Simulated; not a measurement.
**Sensitivity of the gradients in Sr3ScB3O9 to the input**

This input was run with an electronic-structure code:

```yaml
crystal:
  lattice:
    - [6.0675, 3.5030727583, 3.0613333333]
    - [-6.0675, 3.5030727583, 3.0613333333]
    - [0.0, -7.0061455166, 3.0613333333]
  atoms:
    - { symbol: Sr, position: [0.3488668591, 0.7387207464, 0.8380381321] }
    - { symbol: Sr, position: [0.8380381321, 0.3488668591, 0.7387207464] }
    - { symbol: Sr, position: [0.7387207464, 0.8380381321, 0.3488668591] }
    - { symbol: Sr, position: [0.6511331409, 0.2612792536, 0.1619618679] }
    - { symbol: Sr, position: [0.1619618679, 0.6511331409, 0.2612792536] }
    - { symbol: Sr, position: [0.2612792536, 0.1619618679, 0.6511331409] }
    - { symbol: Sc, position: [0.5, 0.5, 0.5] }
    - { symbol: Sc, position: [0.0, 0.0, 0.0] }
    - { symbol: B, position: [0.9602730133, 0.7100950383, 0.6296776503] }
    - { symbol: B, position: [0.6296776503, 0.9602730133, 0.7100950383] }
    - { symbol: B, position: [0.7100950383, 0.6296776503, 0.9602730133] }
    - { symbol: B, position: [0.0397269867, 0.2899049617, 0.3703223497] }
    - { symbol: B, position: [0.3703223497, 0.0397269867, 0.2899049617] }
    - { symbol: B, position: [0.2899049617, 0.3703223497, 0.0397269867] }
    - { symbol: O, position: [0.0165586655, 0.7396675767, 0.8268116678] }
    - { symbol: O, position: [0.8268116678, 0.0165586655, 0.7396675767] }
    - { symbol: O, position: [0.7396675767, 0.8268116678, 0.0165586655] }
    - { symbol: O, position: [0.9834413345, 0.2603324233, 0.1731883322] }
    - { symbol: O, position: [0.1731883322, 0.9834413345, 0.2603324233] }
    - { symbol: O, position: [0.2603324233, 0.1731883322, 0.9834413345] }
    - { symbol: O, position: [0.1907423026, 0.4455272056, 0.9205534369] }
    - { symbol: O, position: [0.9205534369, 0.1907423026, 0.4455272056] }
    - { symbol: O, position: [0.4455272056, 0.9205534369, 0.1907423026] }
    - { symbol: O, position: [0.8092576974, 0.5544727944, 0.0794465631] }
    - { symbol: O, position: [0.0794465631, 0.8092576974, 0.5544727944] }
    - { symbol: O, position: [0.5544727944, 0.0794465631, 0.8092576974] }
    - { symbol: O, position: [0.4334428735, 0.4931179948, 0.215505567] }
    - { symbol: O, position: [0.215505567, 0.4334428735, 0.4931179948] }
    - { symbol: O, position: [0.4931179948, 0.215505567, 0.4334428735] }
    - { symbol: O, position: [0.5665571265, 0.5068820052, 0.784494433] }
    - { symbol: O, position: [0.784494433, 0.5665571265, 0.5068820052] }
    - { symbol: O, position: [0.5068820052, 0.784494433, 0.5665571265] }
kpoints:
  mp_grid: { grid: [3, 3, 3], shift: [0.5, 0.5, 0.5] }
scf:
  occupations: { method: fermi_dirac, width: 0.02 }
hamiltonian:
  xc: pbe
  pseudopotentials: { kind: paw }
  hubbard: { sites: [{ species: Sc, l: d, u_eff: 8.0 }], double_counting: fll }
output:
  forces: true
  stress: true
  populations: true
  efg:
    quadrupole_moments_barn: { Sr: 0.305, Sc: -0.22, B: 0.04059, O: -0.02558 }
    contact_densities: true
  write_density: true
  write_potential: true
  elf: true
  volumetric_format: npy
```

```sh
dft run input.yaml --threads 4 --pin off --max-ram 8192MiB --backend cpu --events-out ev --progress --plain --runs-dir out
```

It converged. Of its output the block on the nuclei alone is shown, without the SCF iterations, energies, forces and stress (one atom of each set):

```
--- PAW observables at the nuclei: V_zz in 10²¹ V/m², potentials from the cell's mean, atoms counted from 1 ---
  atom   1  Sr V_zz =    -4.223749   η = 0.5748   by run symmetry: allowed   C_q = -31.1496 MHz
            electrostatic potential = -5509.834919 V   contact ρ = 401062.878731 e/Å³
  atom   7  Sc V_zz =    +1.339171   η = 0.0000   by run symmetry: allowed   C_q = -7.1238 MHz
            electrostatic potential = -2367.212661 V   contact ρ = 48563.196748 e/Å³
  atom   8  Sc V_zz =    -1.029211   η = 0.0000   by run symmetry: allowed   C_q = +5.4750 MHz
            electrostatic potential = -2366.566217 V   contact ρ = 48562.711084 e/Å³
  atom   9  B  V_zz =    +2.573720   η = 0.1628   by run symmetry: allowed   C_q = +2.5260 MHz
            electrostatic potential = -325.017207 V   contact ρ = 486.638627 e/Å³
  atom  15  O  V_zz =    -6.255222   η = 0.6830   by run symmetry: allowed   C_q = +3.8690 MHz
            electrostatic potential = -623.929602 V   contact ρ = 2155.528695 e/Å³
  atom  21  O  V_zz =    -6.140451   η = 0.4533   by run symmetry: allowed   C_q = +3.7980 MHz
            electrostatic potential = -624.021036 V   contact ρ = 2155.625131 e/Å³
  atom  27  O  V_zz =    -5.807744   η = 0.7936   by run symmetry: allowed   C_q = +3.5922 MHz
            electrostatic potential = -623.789218 V   contact ρ = 2155.217531 e/Å³
```

(1) Can these gradients be trusted, and how do they compare with a run on standard settings?

Answers

(1) As results of these settings, within the limits told below. Against the standard input the change is `kpoints.mp_grid.shift`: not typed → [0.5, 0.5, 0.5]; `hamiltonian.hubbard`: not typed → {sites: [{species: Sc, l: d, u_eff: 8.0}], double_counting: fll}. A site carries the number of its first atom; V_zz in 10²¹ V/m².

| site | V_zz standard | η standard | V_zz here | η here |
| --- | --- | --- | --- | --- |
| Sr | -4.41 | 0.51 | -4.22 | 0.57 |
| Sc7 | 1.33 | 0.00 | 1.34 | 0.00 |
| Sc8 | -1.09 | 0.00 | -1.03 | 0.00 |
| B | 2.56 | 0.17 | 2.57 | 0.16 |
| O15 | -5.83 | 0.76 | -6.26 | 0.68 |
| O21 | -6.20 | 0.45 | -6.14 | 0.45 |
| O27 | -5.58 | 0.80 | -5.81 | 0.79 |

The largest change of V_zz is on O15, from -5.83 to -6.26. In per cent, |V_zz| changes by -4 on Sr, -5 to 0 on Sc, +1 on B, -1 to +7 on O (all sites that start above 0.5). At these positions, which the reference run relaxed to, the changed run has forces up to 0.5 eV/Å, so its atoms aren't at their own equilibrium.

On the reference run: Without spin–orbit coupling (the program notes it for Sr) the gradients can shift by some per cent, and by up to a factor of two, as the program warns.

Timing: of two timed runs behind this (inputs of 32 atoms), the shorter needed 16 s of wall time and the longer 41 s, on 4 threads of Arm Neoverse V1. The hosts were shared, so the times are rough. The program was a development build.
